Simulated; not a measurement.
# SrNi2Ge2: elastic constants, part 3 of 3

The task, for SrNi2Ge2: find the equilibrium cell, tighten the relaxation for response calculations and compute the elastic constants.

DFT PBE, scalar-relativistic, plane waves, PAW.

## 5. Elastic constants, atoms relaxed

File input.yaml:

```yaml
crystal:
  lattice:
    - [-2.0973023508, 2.0973023508, 5.1776144359]
    - [2.0973023508, -2.0973023508, 5.1776144359]
    - [2.0973023508, 2.0973023508, -5.1776144359]
  atoms:
    - { symbol: Sr, position: [0.0, 0.0, 0.0] }
    - { symbol: Ni, position: [0.25, 0.75, 0.5] }
    - { symbol: Ni, position: [0.75, 0.25, 0.5] }
    - { symbol: Ge, position: [0.6402399716, 0.6402399716, 0.0] }
    - { symbol: Ge, position: [0.3597600284, 0.3597600284, 0.0] }
basis:
  ecutwfc: 420
kpoints:
  mp_grid: { grid: [12, 12, 12] }
hamiltonian:
  xc: pbe
scf:
  occupations: { method: fermi_dirac, width: 0.15 }
output:
  forces: true
  stress: true
  eigenvalues: true
elastic:
  mode: relaxed_ion
  amplitude: 0.005
  stencil: two_point
```

Run with:

```
$ dft run input.yaml --threads 2 --pin off --max-ram 5120MiB --backend cpu --events-out ev --progress --plain --runs-dir out
```

The log of the run:

```text
Warning: RAYON_NUM_THREADS=2 ignored (pool sized by the plan → 2); use --threads N
band count auto-derived: 48 (N_el = 74.0; filled up to band 37; 45 by the electrons, moments and atoms)
Engine: dft, x86_64-unknown-linux-gnu
Pseudopotentials: kind: paw
Pseudopotential: Sr, paw, valence charge 10, recommended cutoff 420 eV (normal), Sr.paw
Pseudopotential: Ni, paw, valence charge 18, recommended cutoff 420 eV (normal), Ni.paw
Pseudopotential: Ge, paw, valence charge 14, recommended cutoff 420 eV (normal), Ge.paw
Functional definition: PBE
  parameter kappa = 0.804
  parameter beta = 0.06672455060314922
  exchange = pbe_x(kappa = kappa, mu = beta*pi^2/3)
  correlation = pbe_c(beta = beta)
Crystal: 5 atoms, lattice volume = 91.099 Å³
Basis set: ecut = 420 eV, 1749 PW (Γ), exchange–correlation on 90×90×90 points (8 copies of the dense FFT grid, shifted against one another)
Bands: 48, of which v1, the nominal top of the filled ones, is band 37 counted from 1 (36 counted from 0)
Symmetry: 16 space group operations
Space group: I4/mmm (ITA 139), of the structure as read, at distance tolerance 4.5e-5 Å
k-points: 163 of 1728
Non-local potential: Sr, projectors of the file, l = 0: 3, l = 1: 2, l = 2: 2
Non-local potential: Ni, projectors of the file, l = 0: 3, l = 1: 2, l = 2: 3, l = 3: 1
Non-local potential: Ge, projectors of the file, l = 0: 2, l = 1: 2, l = 2: 3, l = 3: 1
PAW form: soft (Blöchl's): semilocal exchange-correlation on the pseudo side does not see the compensation charge
PAW one-centre angular grid: Sr, 110 points (default); XC on 64 Gauss nodes
PAW one-centre angular grid: Ni, 590 points (default); XC on 64 Gauss nodes
PAW one-centre angular grid: Ge, 590 points (default); XC on 64 Gauss nodes
Initial density: superposition of atomic densities (neutral atoms: chi_scale 0, normalization atom), corrected by the library's trained network
Initial wavefunctions: pseudopotential atomic-orbital guess
Functional: x = pbe(κ = 0.804, μ = 0.2195149727645171), c = pbe(β = 0.06672455060314922)
SCF iter   1: F=—  HF=-23816.296876 eV  |F-HF|=—  |Δ(HF+E_count)|=         —  Δρ=2.10e-3  dr2=6.93e-3  ethr=1.77e-3  ⟨swp⟩=7.7  Hψ=33745  notcnv=0  defer=91
preconditioner: auto → Kerker (q_TF=auto, 2.635 Å⁻¹)  [metal: Δε(μ)=0.015 eV  Ē_g=16.617 eV  σ=0.150 eV  W_gap=0.02  n_scr=32 (ndim 8)  ℏωp=29.1 eV  f_vac=0.000  D(μ)=3.25/eV (n_scr^D=32)]
SCF iter   2: F=—  HF=-23816.303669 eV  |F-HF|=—  |Δ(HF+E_count)|=   6.79e-3  Δρ=2.10e-3  dr2=3.20e-3  ethr=9.37e-6  ⟨swp⟩=2.3  Hψ=15013  notcnv=0  defer=92
SCF iter   3: F=—  HF=-23816.303551 eV  |F-HF|=—  |Δ(HF+E_count)|=   1.18e-4  Δρ=1.16e-3  dr2=1.13e-3  ethr=4.33e-6  ⟨swp⟩=1.0  Hψ=7584  notcnv=0  defer=92
SCF iter   4: F=—  HF=-23816.303526 eV  |F-HF|=—  |Δ(HF+E_count)|=   2.51e-5  Δρ=4.24e-4  dr2=1.66e-4  ethr=1.52e-6  ⟨swp⟩=1.0  Hψ=7584  notcnv=0  defer=92
SCF iter   5: F=—  HF=-23816.303519 eV  |F-HF|=—  |Δ(HF+E_count)|=   7.31e-6  Δρ=6.55e-5  dr2=7.17e-6  ethr=2.25e-7  ⟨swp⟩=1.1  Hψ=7847  notcnv=0  defer=92
SCF iter   6: F=—  HF=-23816.303523 eV  |F-HF|=—  |Δ(HF+E_count)|=   3.65e-6  Δρ=3.55e-5  dr2=1.82e-6  ethr=9.69e-9  ⟨swp⟩=2.0  Hψ=11592  notcnv=0  defer=92
SCF iter   7: F=—  HF=-23816.303606 eV  |F-HF|=—  |Δ(HF+E_count)|=   8.36e-5  Δρ=1.94e-5  dr2=4.75e-7  ethr=2.46e-9  ⟨swp⟩=2.0  Hψ=11273  notcnv=0  defer=92
SCF iter   8: F=—  HF=-23816.303606 eV  |F-HF|=—  |Δ(HF+E_count)|=   1.27e-8  Δρ=1.03e-5  dr2=1.61e-7  ethr=6.42e-10  ⟨swp⟩=2.1  Hψ=10362  notcnv=0  defer=92
SCF iter   9: F=—  HF=-23816.303606 eV  |F-HF|=—  |Δ(HF+E_count)|=   2.38e-8  Δρ=4.86e-6  dr2=3.43e-8  ethr=2.18e-10  ⟨swp⟩=1.3  Hψ=7717  notcnv=0  defer=92
SCF iter  10: F=—  HF=-23816.303606 eV  |F-HF|=—  |Δ(HF+E_count)|=   6.67e-9  Δρ=8.06e-7  dr2=1.08e-9  ethr=4.64e-11  ⟨swp⟩=2.0  Hψ=9876  notcnv=0  defer=92
SCF iter  11: F=—  HF=-23816.303606 eV  |F-HF|=—  |Δ(HF+E_count)|=  8.73e-11  Δρ=2.64e-7  dr2=1.21e-10  ethr=1.46e-12  ⟨swp⟩=2.0  Hψ=10637  notcnv=0  defer=92
SCF iter  12: F=—  HF=-23816.303606 eV  |F-HF|=—  |Δ(HF+E_count)|=  7.28e-12  Δρ=9.66e-8  dr2=1.04e-11  ethr=1.64e-13 (applied; sched 1.00e-12)  ⟨swp⟩=2.0  Hψ=11867  notcnv=0  defer=146
SCF iter  13: F=—  HF=-23816.303606 eV  |F-HF|=—  |Δ(HF+E_count)|=  3.64e-12  Δρ=5.89e-8  dr2=2.89e-12  ethr=1.40e-14 (applied; sched 1.00e-12)  ⟨swp⟩=2.0  Hψ=11829  notcnv=0  defer=227
SCF iter  14: F=—  HF=-23816.303606 eV  |F-HF|=—  |Δ(HF+E_count)|=  3.64e-12  Δρ=2.60e-8  dr2=7.04e-13  ethr=3.91e-15 (applied; sched 1.00e-12)  ⟨swp⟩=3.0  Hψ=14609  notcnv=0  defer=240
SCF iter  15: F=-23816.303606 eV  HF=-23816.303606 eV  |F-HF|=3.64e-12  |Δ(HF+E_count)|=    0.00e0  Δρ=4.98e-9  dr2=4.07e-14  ethr=1.00e-12  ⟨swp⟩=8.3  Hψ=37411  notcnv=0
SCF 1 converged in 15 iterations: F = -23816.303606 eV  dr2 = 4.07e-14
relax step   1: F+E_penalty+E_count = -23816.30360617 eV  Δ(F+E_penalty+E_count) = +0.000e0 eV  max|allowed force component| = 1.962e-4 eV/Å  Δτ_max = 0.0000 Å  (15 SCF iters, accepted)
[... from here on, the SCF cycles and remarks between the steps are left out ...]
relax step   2: F+E_penalty+E_count = -23816.30360617 eV  Δ(F+E_penalty+E_count) = -4.220e-9 eV  max|allowed force component| = 1.002e-4 eV/Å  Δτ_max = 0.0000 Å  (11 SCF iters, accepted)
relax step   3: F+E_penalty+E_count = -23816.30360618 eV  Δ(F+E_penalty+E_count) = -1.492e-9 eV  max|allowed force component| = 3.351e-8 eV/Å  Δτ_max = 0.0000 Å  (11 SCF iters, accepted)
relax step   1: F+E_penalty+E_count = -23816.30227736 eV  Δ(F+E_penalty+E_count) = +0.000e0 eV  max|allowed force component| = 3.218e-2 eV/Å  Δτ_max = 0.0000 Å  (16 SCF iters, accepted)
relax step   2: F+E_penalty+E_count = -23816.30251316 eV  Δ(F+E_penalty+E_count) = -2.358e-4 eV  max|allowed force component| = 1.572e-3 eV/Å  Δτ_max = 0.0048 Å  (13 SCF iters, accepted)
relax step   3: F+E_penalty+E_count = -23816.30251372 eV  Δ(F+E_penalty+E_count) = -5.635e-7 eV  max|allowed force component| = 7.182e-5 eV/Å  Δτ_max = 0.0003 Å  (10 SCF iters, accepted)
relax step   4: F+E_penalty+E_count = -23816.30251372 eV  Δ(F+E_penalty+E_count) = -1.237e-9 eV  max|allowed force component| = 1.088e-5 eV/Å  Δτ_max = 0.0000 Å  (11 SCF iters, accepted)
relax step   1: F+E_penalty+E_count = -23816.30234839 eV  Δ(F+E_penalty+E_count) = +0.000e0 eV  max|allowed force component| = 3.004e-2 eV/Å  Δτ_max = 0.0000 Å  (15 SCF iters, accepted)
relax step   2: F+E_penalty+E_count = -23816.30256301 eV  Δ(F+E_penalty+E_count) = -2.146e-4 eV  max|allowed force component| = 1.746e-3 eV/Å  Δτ_max = 0.0043 Å  (13 SCF iters, accepted)
relax step   3: F+E_penalty+E_count = -23816.30256377 eV  Δ(F+E_penalty+E_count) = -7.548e-7 eV  max|allowed force component| = 3.416e-6 eV/Å  Δτ_max = 0.0003 Å  (10 SCF iters, accepted)
relax step   1: F+E_penalty+E_count = -23816.30284954 eV  Δ(F+E_penalty+E_count) = +0.000e0 eV  max|allowed force component| = 2.829e-2 eV/Å  Δτ_max = 0.0000 Å  (16 SCF iters, accepted)
relax step   2: F+E_penalty+E_count = -23816.30296564 eV  Δ(F+E_penalty+E_count) = -1.161e-4 eV  max|allowed force component| = 6.649e-4 eV/Å  Δτ_max = 0.0042 Å  (12 SCF iters, accepted)
relax step   3: F+E_penalty+E_count = -23816.30296570 eV  Δ(F+E_penalty+E_count) = -6.391e-8 eV  max|allowed force component| = 1.956e-6 eV/Å  Δτ_max = 0.0001 Å  (8 SCF iters, accepted)
relax step   1: F+E_penalty+E_count = -23816.30287920 eV  Δ(F+E_penalty+E_count) = +0.000e0 eV  max|allowed force component| = 2.852e-2 eV/Å  Δτ_max = 0.0000 Å  (15 SCF iters, accepted)
relax step   2: F+E_penalty+E_count = -23816.30300222 eV  Δ(F+E_penalty+E_count) = -1.230e-4 eV  max|allowed force component| = 1.338e-3 eV/Å  Δτ_max = 0.0041 Å  (12 SCF iters, accepted)
relax step   3: F+E_penalty+E_count = -23816.30300249 eV  Δ(F+E_penalty+E_count) = -2.723e-7 eV  max|allowed force component| = 3.149e-6 eV/Å  Δτ_max = 0.0002 Å  (9 SCF iters, accepted)
relax step   1: F+E_penalty+E_count = -23816.30314685 eV  Δ(F+E_penalty+E_count) = +0.000e0 eV  max|allowed force component| = 2.921e-2 eV/Å  Δτ_max = 0.0000 Å  (13 SCF iters, accepted)
relax step   2: F+E_penalty+E_count = -23816.30325407 eV  Δ(F+E_penalty+E_count) = -1.072e-4 eV  max|allowed force component| = 1.006e-2 eV/Å  Δτ_max = 0.0025 Å  (11 SCF iters, accepted)
relax step   3: F+E_penalty+E_count = -23816.30328864 eV  Δ(F+E_penalty+E_count) = -3.457e-5 eV  max|allowed force component| = 4.855e-3 eV/Å  Δτ_max = 0.0016 Å  (10 SCF iters, accepted)
relax step   4: F+E_penalty+E_count = -23816.30332322 eV  Δ(F+E_penalty+E_count) = -3.458e-5 eV  max|allowed force component| = 3.924e-4 eV/Å  Δτ_max = 0.0044 Å  (12 SCF iters, accepted)
relax step   5: F+E_penalty+E_count = -23816.30332325 eV  Δ(F+E_penalty+E_count) = -3.138e-8 eV  max|allowed force component| = 1.595e-5 eV/Å  Δτ_max = 0.0001 Å  (12 SCF iters, accepted)
relax step   1: F+E_penalty+E_count = -23816.30314685 eV  Δ(F+E_penalty+E_count) = +0.000e0 eV  max|allowed force component| = 2.921e-2 eV/Å  Δτ_max = 0.0000 Å  (13 SCF iters, accepted)
relax step   2: F+E_penalty+E_count = -23816.30332292 eV  Δ(F+E_penalty+E_count) = -1.761e-4 eV  max|allowed force component| = 1.106e-3 eV/Å  Δτ_max = 0.0086 Å  (12 SCF iters, accepted)
relax step   3: F+E_penalty+E_count = -23816.30332324 eV  Δ(F+E_penalty+E_count) = -3.211e-7 eV  max|allowed force component| = 2.452e-4 eV/Å  Δτ_max = 0.0002 Å  (10 SCF iters, accepted)
relax step   4: F+E_penalty+E_count = -23816.30332325 eV  Δ(F+E_penalty+E_count) = -1.693e-8 eV  max|allowed force component| = 9.290e-7 eV/Å  Δτ_max = 0.0000 Å  (12 SCF iters, accepted)
relax step   1: F+E_penalty+E_count = -23816.30343551 eV  Δ(F+E_penalty+E_count) = +0.000e0 eV  max|allowed force component| = 2.464e-4 eV/Å  Δτ_max = 0.0000 Å  (13 SCF iters, accepted)
relax step   2: F+E_penalty+E_count = -23816.30343552 eV  Δ(F+E_penalty+E_count) = -9.011e-9 eV  max|allowed force component| = 1.384e-8 eV/Å  Δτ_max = 0.0000 Å  (11 SCF iters, accepted)
relax step   1: F+E_penalty+E_count = -23816.30343551 eV  Δ(F+E_penalty+E_count) = +0.000e0 eV  max|allowed force component| = 2.464e-4 eV/Å  Δτ_max = 0.0000 Å  (13 SCF iters, accepted)
relax step   2: F+E_penalty+E_count = -23816.30343552 eV  Δ(F+E_penalty+E_count) = -6.672e-9 eV  max|allowed force component| = 1.258e-4 eV/Å  Δτ_max = 0.0000 Å  (11 SCF iters, accepted)
relax step   3: F+E_penalty+E_count = -23816.30343552 eV  Δ(F+E_penalty+E_count) = -2.350e-9 eV  max|allowed force component| = 2.169e-8 eV/Å  Δτ_max = 0.0000 Å  (11 SCF iters, accepted)
iter 1 solved again at ethr=1.00e-12 eV; its pass at ethr=3.10e-3 eV (dr2=3.23e-12 eV) is discarded
SCF iter   1: F=—  HF=-23816.303436 eV  |F-HF|=—  |Δ(HF+E_count)|=         —  Δρ=2.81e-8  dr2=3.67e-13  ethr=1.00e-12  ⟨swp⟩=2.1  Hψ=49788  notcnv=0
iter 2 did not close the SCF: its close was put off for the readings that it lacked (scf_convergence_deferred on its scf_iter line)
SCF iter   2: F=-23816.303436 eV  HF=-23816.303436 eV  |F-HF|=1.09e-11  |Δ(HF+E_count)|=   3.29e-7  Δρ=1.19e-8  dr2=5.85e-14  ethr=4.96e-16 (applied; sched 1.00e-12)  ⟨swp⟩=3.1  Hψ=32312  notcnv=0
iter 3 did not close the SCF: its close was put off for the readings that it lacked (scf_convergence_deferred on its scf_iter line)
SCF iter   3: F=-23816.303436 eV  HF=-23816.303436 eV  |F-HF|=0.00e0  |Δ(HF+E_count)|=    0.00e0  Δρ=8.18e-9  dr2=2.87e-14  ethr=1.35e-16 (applied; sched 1.00e-12)  ⟨swp⟩=1.0  Hψ=13440  notcnv=0
iter 4 did not close the SCF: its close was put off for the readings that it lacked (scf_convergence_deferred on its scf_iter line)
SCF iter   4: F=-23816.303436 eV  HF=-23816.303436 eV  |F-HF|=1.09e-11  |Δ(HF+E_count)|=  1.09e-11  Δρ=5.45e-9  dr2=1.34e-14  ethr=1.35e-16 (applied; sched 1.00e-12)  ⟨swp⟩=1.0  Hψ=13440  notcnv=0
iter 5 did not close the SCF: its close was put off for the readings that it lacked (scf_convergence_deferred on its scf_iter line)
SCF iter   5: F=-23816.303436 eV  HF=-23816.303436 eV  |F-HF|=7.28e-12  |Δ(HF+E_count)|=  1.09e-11  Δρ=3.94e-9  dr2=7.19e-15  ethr=1.35e-16 (applied; sched 1.00e-12)  ⟨swp⟩=1.0  Hψ=13440  notcnv=0
SCF iter   6: F=-23816.303436 eV  HF=-23816.303436 eV  |F-HF|=7.28e-12  |Δ(HF+E_count)|=  7.28e-12  Δρ=3.42e-9  dr2=5.42e-15  ethr=1.00e-12  ⟨swp⟩=2.0  Hψ=29649  notcnv=0
SCF 39 converged in 6 iterations: F = -23816.303436 eV  dr2 = 5.42e-15
SCF converged after 12 iterations
Free energy (F): -23816.303606 eV
Harris-Foulkes:  -23816.303606 eV  (|F-HF|=3.64e-12)
Internal energy: -23816.062905 eV  (E = F + TS)
E sigma→0 (E₀):  -23816.183256 eV
Entropy (-TS):   -0.240701 eV (-48.140 meV/atom)
Fermi energy:    11.869398 eV
--- Per-component energies (eV) ---
  E_band       = -1040.318926
  E_kinetic    = 1037.816597
  E_local      = -15052.796724  (includes V_loc(G=0)·N_el)
  E_nonlocal   = 2316.165209
  E_hartree    = 6449.593241
  E_xc         = -494.908394
  E_vxc        = -511.144818  (∫ρ·V_xc dr)
  E_paw        = -10000.505625  (= ΣΔE_a)
  E_vpaw       = -1729.547572  (= ΣTr[D̂ρ^β])
  E_aug_tail   = 0.001883  (compensation charges beyond the density's cutoff)
  E_ewald      = -8071.429092
  E_smearing   = -0.240701  (= −TS)
  E_closure    = -0.000000  (closes the sum)
  Σ components = -23816.303606   (vs F -23816.303606, Δ=0.00e0)
--- Forces (eV/Å), atoms counted from 1 ---
  atom   1  Sr     0.00000000     0.00000000     0.00000000
  atom   2  Ni     0.00000000     0.00000000     0.00000000
  atom   3  Ni     0.00000000     0.00000000     0.00000000
  atom   4  Ge     0.00000000    -0.00000000    -0.00000006
  atom   5  Ge    -0.00000000    -0.00000000     0.00000006
  max |Σ_I F_I| component: 8.67e-18 eV/Å
--- Stress (GPa, compression-positive) ---
        0.008246       0.000000      -0.000000
        0.000000       0.008246       0.000000
        0.000000       0.000000       0.002994
  P = ⅓ Tr σ = 0.0065 GPa (0.065 kbar)
--- Band table (eV; the first three rows and the last of 163) ---
  k-point 0: bands = ["-91.2150", "-91.2132", "-51.6553", "-51.6553", "-51.6410", "-51.6410", "-51.5789", "-51.5763", "-22.9398", "-12.3014", "-12.2783", "-12.2783", "-12.2643", "-12.2643", "-12.2474", "-12.2366", "-12.2350", "-12.2178", "-12.2069", "-5.0153", "-4.9983", "-4.9983", "1.1775", "4.4167", "7.2941", "9.0289", "9.0289", "9.3272", "9.4865", "9.7478", "9.7478", "10.3567", "10.5341", "10.7548", "10.9210", "10.9210", "10.9962", "12.9063", "14.1031", "14.1031", "15.0784", "15.6891", "16.0275", "16.7839", "18.0127", "18.6114", "18.6114", "19.7175"]
[... 3 lines left out ...]
--- Elastic constants: 4 strain directions × 2 members + reference (group order 16) ---
  dense FFT box of the reference and of every strained cell: 45×45×45
  strains applied: 11, 33, 23, 12; error gains: componentwise 1.00 (the most a stress slope's error grows in a printed constant), spectral 1.41 (1 for all six strains in a standard setting)
  reference relaxed by the batch: 3 steps; max|allowed force component| 1.96e-4 eV/Å at the deck's positions, 3.35e-8 at the last accepted step, 5.88e-8 by the solve of record
  largest displacement 2.9e-5 Å; the constants are those of the deck's cell at these positions:
  atoms:
    - { symbol: Sr, position: [-6.543808603291828e-23, -6.543808603292284e-23, 1.757662781798042e-36] }
    - { symbol: Ni, position: [0.24999999999999994, 0.7500000000000001, 0.5000000000000001] }
    - { symbol: Ni, position: [0.7500000000000001, 0.24999999999999994, 0.5000000000000001] }
    - { symbol: Ge, position: [0.6402427837468452, 0.6402427837468452, 7.138263134241012e-36] }
    - { symbol: Ge, position: [0.35975721625315493, 0.35975721625315493, -1.1119907395048806e-36] }
  C = ∂σ_k/∂η_j (tension-positive GPa; Voigt order 11 22 33 23 13 12):
       150.332     26.101     47.835      0.000      0.000      0.000
        26.101    150.332     47.835      0.000      0.000      0.000
        47.830     47.830     87.659      0.000      0.000      0.000
         0.000      0.000     -0.000     39.867      0.000      0.000
         0.000      0.000      0.000      0.000     39.867      0.000
         0.000     -0.000     -0.000      0.000      0.000     24.207
  reference stress σ⁰ (GPa):     -0.008     -0.008     -0.003     -0.000      0.000     -0.000
  C* (energy form; C + prestress term) asymmetry max|C*_kj − C*_jk| = 3.683e-4 GPa — a small one proves nothing (zero by symmetry where the batch's group is 432, −43m or m−3m); a large one is finite-difference/SCF noise where every solve meets its electron count
  moduli (Voigt/Reuss/Hill, GPa): K = 70.21/67.88/69.05   G = 38.56/34.19/36.37   E = 92.82   ν = 0.276
  mechanically stable: yes (min eigenvalue of sym C = 24.21 GPa)
  the stresses are not corrected for the forces that the relaxations left standing (`elastic.f_tol`)
  strain η (Voigt 11):  stress-route row diagonal C_11 = 150.33 GPa, energy-path curvature d²(F+E_count+ΔE)/dδ²/Ω₀ = 150.46 GPa
         δ    σ_11 (GPa)             F (eV)   n_scf  n_hpsi   n_pw
    -5.000e-3      -0.7655      -23816.3025137       6  164087   1788   relax 4 steps, max|allowed force component| 1.09e-5 eV/Å
     5.000e-3       0.7378      -23816.3025638       6  171596   1806   relax 3 steps, max|allowed force component| 3.42e-6 eV/Å
  strain η (Voigt 33):  stress-route row diagonal C_33 = 87.66 GPa, energy-path curvature d²(F+E_count+ΔE)/dδ²/Ω₀ = 87.65 GPa
         δ    σ_33 (GPa)             F (eV)   n_scf  n_hpsi   n_pw
    -5.000e-3      -0.4536      -23816.3029657       6   96897   1794   relax 3 steps, max|allowed force component| 1.96e-6 eV/Å
     5.000e-3       0.4230      -23816.3030025       7  106572   1809   relax 3 steps, max|allowed force component| 3.15e-6 eV/Å
  strain η (Voigt 23):  stress-route row diagonal C_44 = 39.87 GPa, energy-path curvature d²(F+E_count+ΔE)/dδ²/Ω₀ = 39.95 GPa
         δ    σ_23 (GPa)             F (eV)   n_scf  n_hpsi   n_pw
    -5.000e-3      -0.1994      -23816.3033233       6  277807   1798   relax 5 steps, max|allowed force component| 1.60e-5 eV/Å
     5.000e-3       0.1993      -23816.3033233       6  277274   1798   relax 4 steps, max|allowed force component| 9.29e-7 eV/Å
  strain η (Voigt 12):  stress-route row diagonal C_66 = 24.21 GPa, energy-path curvature d²(F+E_count+ΔE)/dδ²/Ω₀ = 24.29 GPa
         δ    σ_12 (GPa)             F (eV)   n_scf  n_hpsi   n_pw
    -5.000e-3      -0.1210      -23816.3034355       6  157801   1798   relax 2 steps, max|allowed force component| 1.38e-8 eV/Å
     5.000e-3       0.1210      -23816.3034355       6  157847   1798   relax 3 steps, max|allowed force component| 2.17e-8 eV/Å
```

It took 19 min on 2 threads of Intel Xeon Platinum 8488C (Sapphire Rapids), shared host; peak memory 1.8 GiB.

Derived from the tensor and the density, 6.385 g/cm³, with v_l = √((B+4G/3)/ρ), v_t = √(G/ρ), v_m = [(2/v_t³+1/v_l³)/3]^(−1/3) and Θ = (ħ/k_B)·v_m·(6π²n/V)^(1/3):

| quantity | value |
| --- | --- |
| bulk modulus B | 69.0 GPa |
| shear modulus G | 36.4 GPa |
| B/G | 1.90 |
| universal anisotropy index | 0.67 |
| sound speeds v_l, v_t | 4291, 2387 m/s |
| Debye temperature Θ | 301 K |

Young's modulus by Cartesian direction:

| direction | E (GPa) |
| --- | --- |
| (1, 0, 0) | 124 |
| (0, 1, 0) | 124 |
| (0, 0, 1) | 62 |
| (1, 1, 0) | 70 |
| (1, 0, 1) | 99 |
| (0, 1, 1) | 99 |
| (1, 1, 1) | 85 |

## 6. Outcome

What follows sums up all 3 parts. Changes of volume or cell count from the first structure of part 1.

```
                                                               quantity                                                                       value
                                            relaxed cell (conventional)  a = 4.195 Å, b = 4.195 Å, c = 10.355 Å, α = 90.00°, β = 90.00°, γ = 90.00°
                                                   space group (0.01 Å)                                                            I4/mmm (No. 139)
                                                                 volume                                                               18.22 Å³/atom
formation energy (elements from runs with the same settings, not shown)                                                               -0.51 eV/atom
                                            C11, C12, C44 (relaxed-ion)                                                             150, 26, 40 GPa
                                            C33, C13, C66 (relaxed-ion)                                                              88, 48, 24 GPa
                                           B, G, E (Hill) (relaxed-ion)                                                              69, 36, 93 GPa
                                            Poisson ratio (relaxed-ion)                                                                        0.28
                                                      Debye temperature                                                                       301 K
```

What this shows: The cell grew by 2.2 % in volume on relaxing. The tensor is positive definite (least eigenvalue 24 GPa), so the crystal resists every homogeneous strain. By Pugh's rule of thumb B/G = 1.90 (over 1.75) points to a ductile solid; Young's modulus ranges from about 62 to 124 GPa with direction. The final runs have no spin polarisation, so no magnetic state was tried and one may lie lower.
